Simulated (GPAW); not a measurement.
# SrO (Fm-3m) in GPAW: settings compared, part 2 of 2

GPAW 26.7.0. The steps go on from the part before.

### 3 Relaxation of cell and atoms, BLYP+D3(BJ)

Contents of run.py:

```python
from ase.calculators.mixing import SumCalculator
from ase.filters import FrechetCellFilter
from ase.io import read, write
from ase.optimize import LBFGS
from dftd3.ase import DFTD3
from gpaw import GPAW, PW, setup_paths

setup_paths.insert(0, '.')

atoms = read('SrO.xyz')

calc = GPAW(mode=PW(800),
            xc='BLYP',
            kpts={'size': (9, 9, 9), 'gamma': True},
            occupations={'name': 'fermi-dirac', 'width': 0.05},
            nbands=16,
            convergence={'density': 1e-05, 'forces': 0.0001},
            eigensolver='davidson',
            maxiter=150,
            txt='gpaw.txt')
atoms.calc = SumCalculator([calc, DFTD3(method='blyp', damping='d3bj')])
opt = LBFGS(FrechetCellFilter(atoms), trajectory='relax.traj', logfile='-')
done = opt.run(fmax=0.05, steps=100)
calc.write('gs.gpw')
write('result.traj', atoms)
print('Converged:', done)
print('Cell:', atoms.cell.cellpar().round(4))
print('Volume:', round(atoms.get_volume(), 4))
print(atoms.get_scaled_positions().round(5))
```

Contents of SrO.xyz:

```xyz
2
Lattice="0.0000000000 2.5663000000 2.5663000000 2.5663000000 0.0000000000 2.5663000000 2.5663000000 2.5663000000 0.0000000000" Properties=species:S:1:pos:R:3 pbc="T T T"
Sr     2.5663000000      2.5663000000      2.5663000000
O      0.0000000000      0.0000000000      0.0000000000
```

Potentials or basis: PAW data sets generated in the run's folder for this functional, pw.

On the command line:

```bash
> gpaw-setup -f BLYP O Sr
> OMP_NUM_THREADS=1 python run.py
```

gpaw.txt:

```text
__  _  _
 | _ |_)|_||  |
 |__||  | ||/\| - 26.7.0

Input parameters:
  mode=PW(ecut=800.0),
  convergence={'density': 1e-05, 'forces': 0.0001},
  eigensolver=Davidson(niter=2),
  kpts=MonkhorstPack(size=(9, 9, 9), gamma=True),
  maxiter=150,
  nbands=16,
  occupations=Occupations(name='fermi-dirac', width=0.05),
  xc=XC(name='BLYP')

Diagonalizing LCAO Hamiltonian
Converting LCAO to pw mode

               Sr

       O

Atoms  # Å, Bohr magnetons
|   | symbol |        x |        y |        z |    initial magnetic moments |
|---|--------|----------|----------|----------|-----------------------------|
| 0 |     Sr | 2.566300 | 2.566300 | 2.566300 | ( 0.0000,  0.0000,  0.0000) |
| 1 |      O | 0.000000 | 0.000000 | 0.000000 | ( 0.0000,  0.0000,  0.0000) |

Unit cell  # Å
| periodic |        x |        y |        z |  lengths |    angles |
|----------|----------|----------|----------|----------|-----------|
|      yes | 0.000000 | 2.566300 | 2.566300 | 3.629296 | 60.000000 |
|      yes | 2.566300 | 0.000000 | 2.566300 | 3.629296 | 60.000000 |
|      yes | 2.566300 | 2.566300 | 0.000000 | 3.629296 | 60.000000 |

Number of symmetries: 48
[... 184 lines left out ...]
SCF iterations
|iter     | |      energy | eigst |  dens |force |
|---------|-|-------------|-------|-------|------|
|iter:   1| |  -13.583170 | +0.40 |       |      |
|iter:   2| |  -12.984516 | -1.87 | -0.89 |      |
|iter:   3| |  -11.672238 | -1.16 | -0.95 |      |
|iter:   4| |  -11.659000 | -2.79 | -1.41 |      |
|iter:   5| |  -11.662117 | -3.15 | -1.63 |      |
|iter:   6| |  -11.661699c| -5.03 | -2.69 |      |
|iter:   7| |  -11.661751c| -5.37 | -3.06 |      |
|iter:   8| |  -11.661753c| -6.71 | -3.76 |      |
|iter:   9| |  -11.661753c| -7.98c| -4.50 |      |
|iter:  10| |  -11.661753c| -8.99c| -5.08c|      |
|iter:  11| |  -11.661753c|-10.26c| -5.69c|-23.23c|
[... 46 lines left out ...]
Stress tensor  # eV/Ang^3
|         x |         y |         z |
|-----------|-----------|-----------|
| -0.041564 | -0.000000 |  0.000000 |
| -0.000000 | -0.041564 | -0.000000 |
|  0.000000 | -0.000000 | -0.041564 |

Forces  # eV/Ang
|        x |        y |        z |
|----------|----------|----------|
|  0.00000 | -0.00000 | -0.00000 |  # Sr   0
| -0.00000 |  0.00000 |  0.00000 |  # O    1

Interpolating wave functions to new cell

               Sr

       O

Atoms  # Å, Bohr magnetons
|   | symbol |         x |        y |         z |    initial magnetic moments |
|---|--------|-----------|----------|-----------|-----------------------------|
| 0 |     Sr |  2.568035 | 2.568035 |  2.568035 | ( 0.0000,  0.0000,  0.0000) |
| 1 |      O | -0.000000 | 0.000000 | -0.000000 | ( 0.0000,  0.0000,  0.0000) |

Unit cell  # Å
| periodic |        x |        y |        z |  lengths |    angles |
|----------|----------|----------|----------|----------|-----------|
|      yes | 0.000000 | 2.568035 | 2.568035 | 3.631750 | 60.000000 |
|      yes | 2.568035 | 0.000000 | 2.568035 | 3.631750 | 60.000000 |
|      yes | 2.568035 | 2.568035 | 0.000000 | 3.631750 | 60.000000 |

Number of symmetries: 48
[... 184 lines left out ...]
SCF iterations
|iter     | |      energy | eigst |  dens |force |
|---------|-|-------------|-------|-------|------|
|iter:   1| |  -11.664542 |       |       |      |
|iter:   2| |  -11.664490 | -5.85 | -2.70 |      |
|iter:   3| |  -11.664515c| -4.66 | -2.75 |      |
|iter:   4| |  -11.664575c| -6.33 | -3.48 |      |
|iter:   5| |  -11.664591c| -7.09 | -3.73 |      |
|iter:   6| |  -11.664602c| -7.49c| -3.99 |      |
|iter:   7| |  -11.664602c| -9.47c| -5.30c|      |
|iter:   8| |  -11.664602c|-10.48c| -5.72c|-24.06c|
[... 46 lines left out ...]
Stress tensor  # eV/Ang^3
|         x |         y |         z |
|-----------|-----------|-----------|
| -0.040192 | -0.000000 |  0.000000 |
| -0.000000 | -0.040192 | -0.000000 |
|  0.000000 | -0.000000 | -0.040192 |

Forces  # eV/Ang
|       x |        y |        z |
|---------|----------|----------|
| 0.00000 | -0.00000 | -0.00000 |  # Sr   0
| 0.00000 | -0.00000 | -0.00000 |  # O    1

Interpolating wave functions to new cell

               Sr

       O

Atoms  # Å, Bohr magnetons
|   | symbol |        x |        y |        z |    initial magnetic moments |
|---|--------|----------|----------|----------|-----------------------------|
| 0 |     Sr | 2.574396 | 2.574396 | 2.574396 | ( 0.0000,  0.0000,  0.0000) |
| 1 |      O | 0.000000 | 0.000000 | 0.000000 | ( 0.0000,  0.0000,  0.0000) |

Unit cell  # Å
| periodic |        x |         y |         z |  lengths |    angles |
|----------|----------|-----------|-----------|----------|-----------|
|      yes | 0.000000 |  2.574396 |  2.574396 | 3.640746 | 60.000000 |
|      yes | 2.574396 | -0.000000 |  2.574396 | 3.640746 | 60.000000 |
|      yes | 2.574396 |  2.574396 | -0.000000 | 3.640746 | 60.000000 |

Number of symmetries: 48
[... 184 lines left out ...]
SCF iterations
|iter     | |      energy | eigst |  dens |force |
|---------|-|-------------|-------|-------|------|
|iter:   1| |  -11.678595 |       |       |      |
|iter:   2| |  -11.677401 | -4.89 | -2.15 |      |
|iter:   3| |  -11.674110c| -3.56 | -2.20 |      |
|iter:   4| |  -11.674208c| -5.27 | -3.11 |      |
|iter:   5| |  -11.674243c| -6.06 | -3.35 |      |
|iter:   6| |  -11.674275c| -6.83 | -3.68 |      |
|iter:   7| |  -11.674275c| -8.47c| -4.80 |      |
|iter:   8| |  -11.674275c| -9.53c| -5.19c|      |
|iter:   9| |  -11.674275c|-10.98c| -6.17c|-24.05c|
[... 46 lines left out ...]
Stress tensor  # eV/Ang^3
|         x |         y |         z |
|-----------|-----------|-----------|
| -0.035268 | -0.000000 |  0.000000 |
| -0.000000 | -0.035268 |  0.000000 |
|  0.000000 |  0.000000 | -0.035268 |

Forces  # eV/Ang
|       x |        y |        z |
|---------|----------|----------|
| 0.00000 | -0.00000 |  0.00000 |  # Sr   0
| 0.00000 |  0.00000 | -0.00000 |  # O    1

# Writing to gs.gpw (mode='')
```

stdout:

```text
Step          Energy          fmax
LBFGS:    0      -12.840860        0.094619
LBFGS:    1      -12.841241        0.074316
LBFGS:    2      -12.841954        0.000840
Converged: True
Cell: [ 3.6407  3.6407  3.6407 60.     60.     60.    ]
Volume: 34.1237
[[0.5 0.5 0.5]
 [0.  0.  0. ]]
```

What came out:

```yaml
Free_energy: -12.8420 eV
Relaxed_volume: 17.06 Å³/atom
Relaxed_cell: a = 3.641 Å, b = 3.641 Å, c = 3.641 Å, α = 60.00°, β = 60.00°, γ = 60.00°
Space_group_after_relaxing_to_0.05_Å: Fm-3m (No. 225)
Energy_gained_by_relaxing: 0.5 meV/atom
Ionic_steps: 3
Pressure_after_relaxing: 0.0 GPa
Band_gap_on_the_k_mesh: 3.55 eV, indirect (least direct gap 3.63 eV)
Dispersion_energy_per_atom: -0.584 eV
```

The path:
```tsv
step	energy change (eV)	largest force (eV/Å)	pressure (GPa)	volume (Å³)
1	0.0000	0.0000	0.90	33.80
2	-0.0004	0.0000	0.70	33.87
3	-0.0011	0.0000	0.01	34.12
```

Final structure:
```
Sr O
1.0
     0.00000    2.57440    2.57440
     2.57440    0.00000    2.57440
     2.57440    2.57440    0.00000
Sr O
1 1
Cartesian
  2.5744 2.5744 2.5744
  0.0000 0.0000 0.0000
```

Caveat: the real-space grid changes only in steps as the cell moves; an odd mesh through Γ misses points on the zone boundary, where band edges often lie. Zero-point motion and thermal expansion aren't in these numbers.

### 4 Relaxation of cell and atoms, BLYP+D4

run.py, as its differences from that of step 3:

```diff
@@ -4,3 +4,3 @@
 from ase.optimize import LBFGS
-from dftd3.ase import DFTD3
+from dftd4.ase import DFTD4
 from gpaw import GPAW, PW, setup_paths
@@ -20,5 +20,5 @@
             txt='gpaw.txt')
-atoms.calc = SumCalculator([calc, DFTD3(method='blyp', damping='d3bj')])
+atoms.calc = SumCalculator([calc, DFTD4(method='blyp')])
 opt = LBFGS(FrechetCellFilter(atoms), trajectory='relax.traj', logfile='-')
-done = opt.run(fmax=0.05, steps=100)
+done = opt.run(fmax=0.02, steps=100)
 calc.write('gs.gpw')
```

SrO.xyz is that of step 3.

Potentials or basis: PAW data sets generated in the run's folder for this functional, pw.

On the command line:

```bash
> gpaw-setup -f BLYP O Sr
> OMP_NUM_THREADS=1 python run.py
```

gpaw.txt:

```text
__  _  _
 | _ |_)|_||  |
 |__||  | ||/\| - 26.7.0

Input parameters:
  mode=PW(ecut=800.0),
  convergence={'density': 1e-05, 'forces': 0.0001},
  eigensolver=Davidson(niter=2),
  kpts=MonkhorstPack(size=(9, 9, 9), gamma=True),
  maxiter=150,
  nbands=16,
  occupations=Occupations(name='fermi-dirac', width=0.05),
  xc=XC(name='BLYP')

Diagonalizing LCAO Hamiltonian
Converting LCAO to pw mode

               Sr

       O

Atoms  # Å, Bohr magnetons
|   | symbol |        x |        y |        z |    initial magnetic moments |
|---|--------|----------|----------|----------|-----------------------------|
| 0 |     Sr | 2.566300 | 2.566300 | 2.566300 | ( 0.0000,  0.0000,  0.0000) |
| 1 |      O | 0.000000 | 0.000000 | 0.000000 | ( 0.0000,  0.0000,  0.0000) |

Unit cell  # Å
| periodic |        x |        y |        z |  lengths |    angles |
|----------|----------|----------|----------|----------|-----------|
|      yes | 0.000000 | 2.566300 | 2.566300 | 3.629296 | 60.000000 |
|      yes | 2.566300 | 0.000000 | 2.566300 | 3.629296 | 60.000000 |
|      yes | 2.566300 | 2.566300 | 0.000000 | 3.629296 | 60.000000 |

Number of symmetries: 48
[... 184 lines left out ...]
SCF iterations
|iter     | |      energy | eigst |  dens |force |
|---------|-|-------------|-------|-------|------|
|iter:   1| |  -13.583170 | +0.40 |       |      |
|iter:   2| |  -12.984516 | -1.87 | -0.89 |      |
[... 248 lines left out ...]
|iter:   9| |  -11.671845c| -7.97c| -4.50 |      |
|iter:  10| |  -11.671845c| -8.98c| -5.07c|      |
|iter:  11| |  -11.671845c|-10.24c| -5.68c|-24.02c|
[... 46 lines left out ...]
Stress tensor  # eV/Ang^3
|         x |         y |         z |
|-----------|-----------|-----------|
| -0.036544 | -0.000003 | -0.000003 |
| -0.000003 | -0.036544 | -0.000003 |
| -0.000003 | -0.000003 | -0.036544 |

Forces  # eV/Ang
|       x |       y |       z |
|---------|---------|---------|
| 0.00000 | 0.00000 | 0.00000 |  # Sr   0
| 0.00000 | 0.00000 | 0.00000 |  # O    1

Interpolating wave functions to new cell

               Sr

       O

Atoms  # Å, Bohr magnetons
|   | symbol |        x |         y |         z |    initial magnetic moments |
|---|--------|----------|-----------|-----------|-----------------------------|
| 0 |     Sr | 2.595935 |  2.595935 |  2.595935 | ( 0.0000,  0.0000,  0.0000) |
| 1 |      O | 0.000000 | -0.000000 | -0.000000 | ( 0.0000,  0.0000,  0.0000) |

Unit cell  # Å
| periodic |        x |        y |        z |  lengths |    angles |
|----------|----------|----------|----------|----------|-----------|
|      yes | 0.000009 | 2.595931 | 2.595931 | 3.671201 | 59.999776 |
|      yes | 2.595931 | 0.000009 | 2.595931 | 3.671201 | 59.999776 |
|      yes | 2.595931 | 2.595931 | 0.000009 | 3.671201 | 59.999776 |
[... 150 lines left out ...]
SCF iterations
|iter     | |      energy | eigst |  dens |force |
|---------|-|-------------|-------|-------|------|
|iter:   1| |  -11.761082 |       |       |      |
|iter:   2| |  -11.744567 | -3.79 | -1.58 |      |
|iter:   3| |  -11.697390 | -2.44 | -1.64 |      |
|iter:   4| |  -11.697858 | -4.15 | -2.57 |      |
|iter:   5| |  -11.698115c| -4.88 | -2.79 |      |
|iter:   6| |  -11.698421c| -5.79 | -3.18 |      |
|iter:   7| |  -11.698421c| -7.34 | -4.27 |      |
|iter:   8| |  -11.698421c| -8.42c| -4.64 |      |
|iter:   9| |  -11.698421c| -9.84c| -5.64c|      |
|iter:  10| |  -11.698421c|-10.43c| -6.04c|-24.39c|
[... 46 lines left out ...]
Stress tensor  # eV/Ang^3
|         x |         y |         z |
|-----------|-----------|-----------|
| -0.019781 | -0.000003 | -0.000003 |
| -0.000003 | -0.019781 | -0.000003 |
| -0.000003 | -0.000003 | -0.019781 |

Forces  # eV/Ang
|       x |        y |        z |
|---------|----------|----------|
| 0.00000 | -0.00000 | -0.00000 |  # Sr   0
| 0.00000 |  0.00000 | -0.00000 |  # O    1

# Writing to gs.gpw (mode='')
```

Results:

- Free energy: -12.2987 eV
- Relaxed volume: 17.49 Å³/atom
- Relaxed cell: a = 3.671 Å, b = 3.671 Å, c = 3.671 Å, α = 60.00°, β = 60.00°, γ = 60.00°
- Space group after relaxing (to 0.05 Å): Fm-3m (No. 225)
- Energy gained by relaxing: 6.5 meV/atom
- Ionic steps: 3
- Pressure after relaxing: 0.1 GPa
- Band gap on the k mesh: 3.56 eV, indirect (least direct gap 3.65 eV)
- Dispersion energy per atom: -0.300 eV

Step by step:
```csv
step,energy change (eV),largest force (eV/Å),pressure (GPa),volume (Å³)
1,0.0000,0.0000,3.32,33.80
2,-0.0048,0.0000,2.58,34.06
3,-0.0130,0.0000,0.10,34.99
```

Final structure:
```
CELL_PARAMETERS angstrom
0.00001 2.59593 2.59593
2.59593 0.00001 2.59593
2.59593 2.59593 0.00001
ATOMIC_POSITIONS crystal
Sr 0.50000 0.50000 0.50000
O 0.00000 0.00000 0.00000
```

Levels at points of the mesh, in eV from the valence-band top:
| k point | band 5 | band 6 | band 7 | band 8 | band 9 | band 10 | band 11 | band 12 |
| --- | --- | --- | --- | --- | --- | --- | --- | --- |
| (0.00, 0.00, 0.00) | -14.15 | 0.00 | 0.00 | 0.00 | 4.02 | 6.23 | 6.23 | 6.23 |

Caveat: the real-space grid changes only in steps as the cell moves; an odd mesh through Γ misses points on the zone boundary, where band edges often lie.

### 5 Single point, PBE

Contents of run.py:

```python
from ase import Atoms
from ase.dft.bandgap import bandgap
from ase.io import write
from ase.units import Bohr, GPa
from gpaw import GPAW, PW
from gpaw.elf import elf_from_dft_calculation

atoms = Atoms(['Sr', 'O'],
              cell=[[0.0, 2.5663, 2.5663],
                    [2.5663, 0.0, 2.5663],
                    [2.5663, 2.5663, 0.0]],
              scaled_positions=[[0.5, 0.5, 0.5],
                                [0.0, 0.0, 0.0]],
              pbc=True)

calc = GPAW(mode=PW(800),
            xc='PBE',
            kpts={'size': (9, 9, 9), 'gamma': True},
            occupations={'name': 'methfessel-paxton', 'order': 0, 'width': 0.028999999999999998},
            nbands=16,
            convergence={'density': 1e-05, 'energy': 1e-05},
            maxiter=150,
            txt='gpaw.txt')
atoms.calc = calc
energy = atoms.get_potential_energy()
forces = atoms.get_forces()
stress = atoms.get_stress()
calc.write('gs.gpw')
write('result.traj', atoms)
print(f'Energy: {energy:.6f} eV')
print('Forces (eV/A):')
print(forces.round(4))
print('Stress (GPa):', (stress / GPa).round(3))
print('Fermi level:', round(calc.get_fermi_level(), 4), 'eV')
print(f'Gap: {bandgap(calc)[0]:.4f} eV, direct: {bandgap(calc, direct=True)[0]:.4f} eV')

# fields on the real-space grid
write('density.cube', atoms, data=calc.get_pseudo_density() * Bohr**3)
write('potential.cube', atoms, data=calc.get_electrostatic_potential())
write('elf.cube', atoms, data=elf_from_dft_calculation(calc).data)
```

Potentials or basis: GPAW PAW data sets (gpaw-data 1.2.1), pw.

On the command line:

```bash
> OMP_NUM_THREADS=1 python run.py
```

It converged, with:

```yaml
Free_energy: -12.2911 eV
Pressure: 3.8 GPa
Band_gap_on_the_k_mesh: 3.42 eV, indirect (least direct gap 3.50 eV)
```

Levels at points of the mesh, in eV from the valence-band top:
| k point | band 5 | band 6 | band 7 | band 8 | band 9 | band 10 | band 11 | band 12 |
| --- | --- | --- | --- | --- | --- | --- | --- | --- |
| (0.00, 0.00, 0.00) | -13.91 | 0.00 | 0.00 | 0.00 | 4.06 | 6.30 | 6.30 | 6.30 |

Caveat: an odd mesh through Γ misses points on the zone boundary, where band edges often lie. Expect the measured gap to be larger: semilocal functionals such as PBE lack the derivative discontinuity.

### 6 Overview

```csv
task,level,potentials or basis,cell,smearing,optimizer,fmax,max steps,convergence,eigensolver,gap on the mesh (eV),pressure (GPa),relaxed volume (Å³/atom)
relaxation of cell and atoms,revPBE+D4,"the program's PAW data sets (release 1.2.1) made for this functional, pw",relaxed,fermi-dirac 0.05 eV,BFGS,0.02 eV/Å,40,density=1e-05 forces=0.0001,-,3.52,0.1,17.48
relaxation of cell and atoms,BLYP+D3(BJ),"PAW data sets generated in the run's folder for this functional, pw",relaxed,fermi-dirac 0.05 eV,LBFGS,0.05 eV/Å,100,density=1e-05 forces=0.0001,davidson,3.55,0.0,17.06
relaxation of cell and atoms,BLYP+D4,"PAW data sets generated in the run's folder for this functional, pw",relaxed,fermi-dirac 0.05 eV,LBFGS,0.02 eV/Å,100,density=1e-05 forces=0.0001,davidson,3.56,0.1,17.49
single point,PBE,"GPAW PAW data sets (gpaw-data 1.2.1), pw",as given,gaussian 0.029 eV,-,-,-,-,-,3.42,3.8,-
```

Alike in all rows: no spin polarisation; k mesh 9 × 9 × 9; cutoff (eV) 800.

Caveats: an odd mesh through Γ misses points on the zone boundary, where band edges often lie; the real-space grid changes only in steps as the cell moves (some runs).

Absolute energies hang on the potentials; compare differences alone.
